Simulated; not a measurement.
# What DFT gives for NaSr4B3N6

```xyz
14
Lattice="-3.7669 3.7669 3.7669 3.7669 -3.7669 3.7669 3.7669 3.7669 -3.7669" Properties=species:S:1:pos:R:3 pbc="T T T"
B     3.7669    0.0000    0.0000
B     0.0000    3.7669    0.0000
B     0.0000    0.0000    3.7669
N     2.4485    0.0000    0.0000
N     0.0000    2.4485    0.0000
N     5.0853    0.0000    0.0000
N     0.0000    5.0853    0.0000
N     0.0000    0.0000    2.4485
N     0.0000    0.0000    5.0853
Na    0.0000    0.0000    0.0000
Sr    1.8834    1.8834    1.8834
Sr   -1.8834    1.8834    1.8834
Sr    1.8834    1.8834   -1.8834
Sr    1.8834   -1.8834    1.8834
```

Level: PBE, no spin polarisation; 420 eV; 5×5×5 Γ-centred mesh; gaussian occupations (width 0.0718 eV); the program, fixed geometry.

Forces: The largest is on N7 (and as large on other atoms): 1.67 eV/Å, components (0.00, 1.67, 0.00). It makes 180° with the line to a nearest neighbour, B2 at 1.32 Å, pointing away from it.
Charges: Bader charges in e: Na +0.84, Sr +1.51, B +2.03, N -2.16. In the mean B gives up most and N takes most.
Formation energy: -1.04 eV an atom against the elements' usual phases (free molecules for gases, crystals otherwise, with no correction for O₂ or N₂), so it is bound against them; other compounds may still compete. Relaxing would lower it.
Band edges: Within 0.7 eV of the edges, the states project mainly on N p (92 %) below the gap and on Sr s (63 %) and N s (18 %) above it.
Electronic structure: The gap is 2.06 eV, indirect (the least direct gap found is 2.90 eV). A semilocal functional usually gives too small a gap.
Stress: The pressure is 3.9 GPa (compression positive), so with the atoms held at these fractions the cell would first expand; the forces are large, so a full relaxation may end otherwise.

Origin: a database entry at a rescaled volume. Caveats: atoms or cell far from equilibrium.

Cost: the run behind this (14 atoms in its input) took 3.2 min of wall time on one thread (processor not recorded). The program was a development build.
